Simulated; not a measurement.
HgS, 2 atoms in the cell. Symmetry: Fm-3m, No. 225, cubic system. Conventional cell: a = 5.582 Å, b = 5.582 Å, c = 5.582 Å, α = 90.00°, β = 90.00°, γ = 90.00°. Hg (site symmetry m-3m) has 6 S at 2.79 Å as nearest neighbours. Around S (site symmetry m-3m) lie 6 Hg at 2.79 Å. Measurements of this composition are mostly on another form, of space group No. 152.

| Property | Result |
| --- | --- |
| Program | unnamed code |
| Task | single point |
| Functional | PBE |
| Potentials or basis | all-electron LAPW, scalar-relativistic |
| Cutoff | 202 eV (chosen from the basis error) |
| Basis error allowed | 0.001 eV/atom |
| k mesh | 8 × 8 × 8 |
| Occupations | gaussian, width 0.011 eV |
| Spin | no spin polarisation |

Potentials or basis: all-electron LAPW, scalar-relativistic.

The run is started by

```bash
$ dft run input.yaml --threads 1 --pin off --max-ram 3072MiB --backend cpu --events-out ev --progress --plain --runs-dir out
```

Hardware: 1 thread of Arm Neoverse V2, on a shared host.

Q: How long does it take, and how much memory?

A: Wall time 5.1 s on 1 thread of Arm Neoverse V2, with other jobs on the host, peak memory 0.28 GiB. Counts: scf iterations 7, plane waves 283, k points 29, bands 29.
